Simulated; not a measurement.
ZrN: an elastic constant from a strain scan

Theory: DFT PBE, scalar-relativistic, plane waves, PAW. The runs took a 420 eV cutoff, a Γ-centred 22×22×22 mesh and Gaussian smearing (0.15 eV). No spin polarisation. Energies are free energies at this smearing, counted from the undisturbed cell; pressure is positive in compression.

Reference structure (relaxed at this level):

```yaml
crystal:
  lattice:
    - [0.00000, 2.29733, 2.29733]
    - [2.29733, 0.00000, 2.29733]
    - [2.29733, 2.29733, 0.00000]
  atoms:
    - { symbol: Zr, position: [0.00000, 0.00000, 0.00000] }
    - { symbol: N, position: [0.50000, 0.50000, 0.50000] }
```

The cell is strained by ε times the Voigt pattern (0, 0, 1, 0, 0, 0) (xx, yy, zz, yz, xz, xy; engineering shear) with fractional coordinates fixed. The cell holds 2 atoms in V0 = 24.25 Å³. The stress column is τ = (1/V0) dE/dε, got from the stress tensor σ (compression positive) at each point as −det(1 + εP) σ : P(1 + εP)⁻¹, with P the pattern as a tensor.

| ε | ΔE (meV/atom) | τ (GPa) |
| --- | --- | --- |
| -0.0600 | 92.324 | -45.681 |
| -0.0450 | 48.869 | -31.284 |
| -0.0300 | 20.464 | -19.093 |
| -0.0150 | 4.823 | -8.743 |
| 0.0000 | 0.000 | -0.014 |
| 0.0150 | 4.235 | 7.251 |
| 0.0300 | 15.981 | 13.244 |
| 0.0450 | 33.899 | 18.175 |
| 0.0525 | 44.826 | 20.294 |
| 0.0600 | ? | ? |

Q: Which combination of elastic constants does this scan measure, and how large is it?

A: For small ε, τ = τ0 + Kε with K = pᵀCp, which for this pattern is C11 in the cubic axes. The parabola through τ at ε = -0.0150, 0 and 0.0150 has slope K = 533 GPa at zero. The energies per cell, E = NΔE, of the same two points give K = 2[E(ε₊)/ε₊ − E(ε₋)/ε₋]/[(ε₊ − ε₋)V0] = 532 GPa, in agreement.

Q: Predict the withheld row at ε = 0.0600 from the harmonic law, and compare.

A: ΔE = V0(τ0 ε + Kε²/2)/N = 72.558 meV/atom and τ = 31.97 GPa. The calculation gives 56.897 meV/atom and 22.20 GPa: the energy lies 22 % below the harmonic value, as bonds soften when stretched.

In a metal these slopes depend on the k mesh and the smearing.

Time and hardware: 10 of the runs behind this (PBE single point; inputs of 2 atoms) took 3.7 to 14 s of wall time each (median 11 s), on 1 to 2 threads of AMD EPYC 7R13 (Zen 3) or Intel Xeon at 2.7 GHz. Launch command of the longest: `dft run input.yaml --threads 1 --pin off --max-ram 2560MiB --backend cpu --events-out ev --progress --plain --runs-dir out`. The hosts were shared, and the program was a development build.
